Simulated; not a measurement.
# CdTe with Mg replacing Cd — gradients around a point defect

Defect: Mg replacing Cd, neutral cell, 54 atoms; a supercell of CdTe (zinc blende type, F-43m) built from an entry of the Crystallography Open Database (COD), with the ions relaxed around the defect (PBE).

```cif
data_structure
_symmetry_space_group_name_H-M 'P 1'
_symmetry_Int_Tables_number 1
_cell_length_a 13.3219
_cell_length_b 13.3219
_cell_length_c 13.3219
_cell_angle_alpha 60.000
_cell_angle_beta 60.000
_cell_angle_gamma 60.000
_cell_volume 1671.79
loop_
_atom_site_label
_atom_site_type_symbol
_atom_site_fract_x
_atom_site_fract_y
_atom_site_fract_z
_atom_site_occupancy
Mg1 Mg 0.00000 0.00000 0.00000 1
Cd2 Cd 0.00046 0.00046 0.33202 1
Cd3 Cd 0.00046 0.00046 0.66705 1
Cd4 Cd 0.00046 0.33202 0.00046 1
Cd5 Cd 0.00014 0.33329 0.33329 1
Cd6 Cd 0.00046 0.33202 0.66705 1
Cd7 Cd 0.00046 0.66705 0.00046 1
Cd8 Cd 0.00046 0.66705 0.33202 1
Cd9 Cd 0.00007 0.66664 0.66664 1
Cd10 Cd 0.33202 0.00046 0.00046 1
Cd11 Cd 0.33329 0.00014 0.33329 1
Cd12 Cd 0.33202 0.00046 0.66705 1
Cd13 Cd 0.33329 0.33329 0.00014 1
Cd14 Cd 0.33329 0.33329 0.33329 1
Cd15 Cd 0.33325 0.33325 0.66675 1
Cd16 Cd 0.33202 0.66705 0.00046 1
Cd17 Cd 0.33325 0.66675 0.33325 1
Cd18 Cd 0.33325 0.66675 0.66675 1
Cd19 Cd 0.66705 0.00046 0.00046 1
Cd20 Cd 0.66705 0.00046 0.33202 1
Cd21 Cd 0.66664 0.00007 0.66664 1
Cd22 Cd 0.66705 0.33202 0.00046 1
Cd23 Cd 0.66675 0.33325 0.33325 1
Cd24 Cd 0.66675 0.33325 0.66675 1
Cd25 Cd 0.66664 0.66664 0.00007 1
Cd26 Cd 0.66675 0.66675 0.33325 1
Cd27 Cd 0.66664 0.66664 0.66664 1
Te28 Te 0.08165 0.08165 0.08165 1
Te29 Te 0.08313 0.08313 0.41687 1
Te30 Te 0.08165 0.08165 0.75505 1
Te31 Te 0.08313 0.41687 0.08313 1
Te32 Te 0.08313 0.41687 0.41687 1
Te33 Te 0.08314 0.41653 0.75016 1
Te34 Te 0.08165 0.75505 0.08165 1
Te35 Te 0.08314 0.75016 0.41653 1
Te36 Te 0.08314 0.75016 0.75016 1
Te37 Te 0.41687 0.08313 0.08313 1
Te38 Te 0.41687 0.08313 0.41687 1
Te39 Te 0.41653 0.08314 0.75016 1
Te40 Te 0.41687 0.41687 0.08313 1
Te41 Te 0.41666 0.41666 0.41666 1
Te42 Te 0.41666 0.41666 0.75003 1
Te43 Te 0.41653 0.75016 0.08314 1
Te44 Te 0.41666 0.75003 0.41666 1
Te45 Te 0.41653 0.75016 0.75016 1
Te46 Te 0.75505 0.08165 0.08165 1
Te47 Te 0.75016 0.08314 0.41653 1
Te48 Te 0.75016 0.08314 0.75016 1
Te49 Te 0.75016 0.41653 0.08314 1
Te50 Te 0.75003 0.41666 0.41666 1
Te51 Te 0.75016 0.41653 0.75016 1
Te52 Te 0.75016 0.75016 0.08314 1
Te53 Te 0.75016 0.75016 0.41653 1
Te54 Te 0.75000 0.75000 0.75000 1
```

Sites (sets of like atoms) are named by element and the number of their first atom in this list.

The defect sits at fractional position (0.0000, 0.0000, 0.0000).

Method: Kohn–Sham DFT, PBE, plane waves and PAW (field gradients read without the response of the frozen cores, which leaves them typically 4 to 6 % off), scalar-relativistic, 420 eV cutoff, Γ-centred 2×2×2 k-points, Fermi–Dirac smearing 0.01 eV.

C_Q = eQV_zz/h, which is 24.18 MHz for Q = 1 b and V_zz = 10²¹ V/m²; η = (V_xx − V_yy)/V_zz.

Moments used: Q(25Mg) = 199.4 mb. A dash for C_Q marks nuclei without such a moment.

**Question.** What gradients do the nuclei at and around the defect feel?

**Answer.** The run is not spin-polarised.

```
site  atoms alike  distance (Å)  V_zz (10²¹ V/m²)     η  C_Q (MHz)
  Mg            1          0.00              0.00     –          0
Te28            4          2.66             -9.78  0.00          –
 Cd2           12          4.43              0.25  0.52          –
Te33           12          5.20              0.21  0.88          –
Cd15            6          6.28             0.026  0.11          –
Te29            6          6.84              0.82  0.07          –
 Cd5            8          7.69            -0.023  0.00          –
Te41            4          8.16             0.028  0.00          –
Te54            1          8.16              0.00     –          –
```

In the pure host every site is cubic and has no gradient, so all of these come from the defect and its images; values under about 0.05 can also be noise of the relaxation.

The impurity has 4 Te at 2.66 Å.

The defect repeats with the cell of 54 atoms, so it feels its images. Te29, Cd5, Te41 and Te54 lie about as near to a second image as to the first, so V_zz and η there (zeros too) aren't those beside a lone defect. The relaxation keeps the site symmetry -43m of the start, so the impurity can't leave its site; a start off the site could end lower. Without spin–orbit coupling the gradients at and beside Te can be off by some per cent, at some sites by more. The cell keeps the host's lattice, and with the defect in it the PBE pressure is 8 GPa. Where η is near 1 the sign of V_zz means little.

The relaxation (4 steps) took 3.7 min of wall time (13 min of CPU time) and 5.8 GiB at its peak, on 4 threads of Intel Xeon Platinum 8375C CPU @ 2.90GHz (Ice Lake) (x86_64; 16 cores open to the job, memory cap 8.0 GiB, no GPU), a shared host with a load of 0.3 a core.
